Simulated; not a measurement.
# LiCr4InS8 (F-43m): energies of magnetic orders

One table from this session's results is given with a row withheld; the runs are named, their logs left out.

Method: DFT r²SCAN, scalar-relativistic, plane waves, PAW.

## Starting point

Symmetry: F-43m, No. 216, cubic system. The conventional cell has a = 10.189 Å, b = 10.189 Å, c = 10.189 Å, α = 90.00°, β = 90.00°, γ = 90.00°. Around Li (site symmetry -43m) lie 4 S at 2.42 Å. Cr (site symmetry 3m) is surrounded by 6 S at 2.38 to 2.46 Å. In (site symmetry -43m) has 4 S at 2.46 Å as nearest neighbours. S (site symmetry 3m) has 3 Cr at 2.38 Å and 1 Li at 2.42 Å as nearest neighbours. Around S (site symmetry 3m) lie 1 In at 2.46 Å and 3 Cr at 2.46 Å.

As a file:

```xyz
14
Lattice="0.0000 5.0947 5.0947 5.0947 0.0000 5.0947 5.0947 5.0947 0.0000" Properties=species:S:1:pos:R:3 pbc="T T T"
Li    0.0000    0.0000    0.0000
Cr    3.7744    6.4150    3.7744
Cr    6.4150    6.4150    6.4150
Cr    6.4150    3.7744    3.7744
Cr    3.7744    3.7744    6.4150
In    2.5473    2.5473    2.5473
S     6.4903    8.7938    6.4903
S     8.7938    8.7938    8.7938
S     8.7938    6.4903    6.4903
S     6.4903    6.4903    8.7938
S     6.2239    3.9655    6.2239
S     3.9655    3.9655    3.9655
S     3.9655    6.2239    6.2239
S     6.2239    6.2239    3.9655
```

An earlier run at r²SCAN left this cell at 18.891 Å³/atom and -0.02 GPa (4×4×4 mesh).

The first run:

Input file input.yaml:

```yaml
crystal:
  lattice:
    - [0.0, 5.0946916465, 5.0946916465]
    - [5.0946916465, 0.0, 5.0946916465]
    - [5.0946916465, 5.0946916465, 0.0]
  atoms:
    - { symbol: Li, position: [0.0, 0.0, 0.0] }
    - { symbol: Cr, position: [0.6295783617, 0.1112649148, 0.6295783617], spin: 3.0 }
    - { symbol: Cr, position: [0.6295783617, 0.6295783617, 0.6295783617], spin: 3.0 }
    - { symbol: Cr, position: [0.1112649148, 0.6295783617, 0.6295783617], spin: 3.0 }
    - { symbol: Cr, position: [0.6295783617, 0.6295783617, 0.1112649148], spin: -3.0 }
    - { symbol: In, position: [0.25, 0.25, 0.25] }
    - { symbol: S, position: [0.8630314996, 0.4109055011, 0.8630314996] }
    - { symbol: S, position: [0.8630314996, 0.8630314996, 0.8630314996] }
    - { symbol: S, position: [0.4109055011, 0.8630314996, 0.8630314996] }
    - { symbol: S, position: [0.8630314996, 0.8630314996, 0.4109055011] }
    - { symbol: S, position: [0.3891755031, 0.8324734908, 0.3891755031] }
    - { symbol: S, position: [0.3891755031, 0.3891755031, 0.3891755031] }
    - { symbol: S, position: [0.8324734908, 0.3891755031, 0.3891755031] }
    - { symbol: S, position: [0.3891755031, 0.3891755031, 0.8324734908] }
basis:
  ecutwfc: 500
  ecutrho_ratio: 4
kpoints:
  mp_grid: { grid: [4, 4, 4] }
hamiltonian:
  xc: r2scan
scf:
  occupations: { method: gaussian, width: 0.05 }
  lower_state_search: "off"
output:
  forces: true
  stress: true
  eigenvalues: true
  populations: true
magnetization:
  spin_polarized: true
```

Launch:

```console
> dft run input.yaml --threads 8 --pin off --max-ram 22528MiB --backend cpu --events-out ev --progress --plain --runs-dir out
```

Among the steps run: Ferrimagnetic, in the cell as typed; Antiferromagnetic, in the cell as typed; No spin polarisation.

One of the session's tables, all rows but one given; the rest of the session is left out.

```
                                  order  above the lowest (meV/atom)  largest moment (μB)  pressure (GPa)  gap on the mesh (eV)
                          ferromagnetic                            ?                    ?               ?                     ?
    ferrimagnetic, in the cell as typed                          8.5                 2.73            -0.2                  1.36
antiferromagnetic, in the cell as typed                         11.3                 2.69            -0.2                  1.62
                   no spin polarisation                        616.7                 0.00            -6.9                  0.15
```

Q: Estimate the row for ferromagnetic from the others.

As computed: above the lowest (meV/atom): 0.0; largest moment (μB): 2.78; pressure (GPa): 0.0; gap on the mesh (eV): 0.98. In the column «above the lowest (meV/atom)» it is the lowest.

The first row is the run of the earlier session that started with parallel moments (-1900.6966 eV/atom).

Limits of these values: Only these orders were tried, at zero temperature; the one found in experiment may not be among them. Warnings in the runs' records: stability check not made, stress scf threshold loose.

Wall-clock times with 14 atoms in the input, where recorded: r2SCAN single point (3 runs), 6.3 to 28 s each; r2SCAN relaxation, 29 s; r2SCAN cell relaxation, 1.7 min. They ran on 8 threads of Intel Xeon Platinum 8259CL (Skylake/Cascade Lake). This isn't a like-for-like benchmark. The hosts were shared, so the times are rough. The program was a development build.
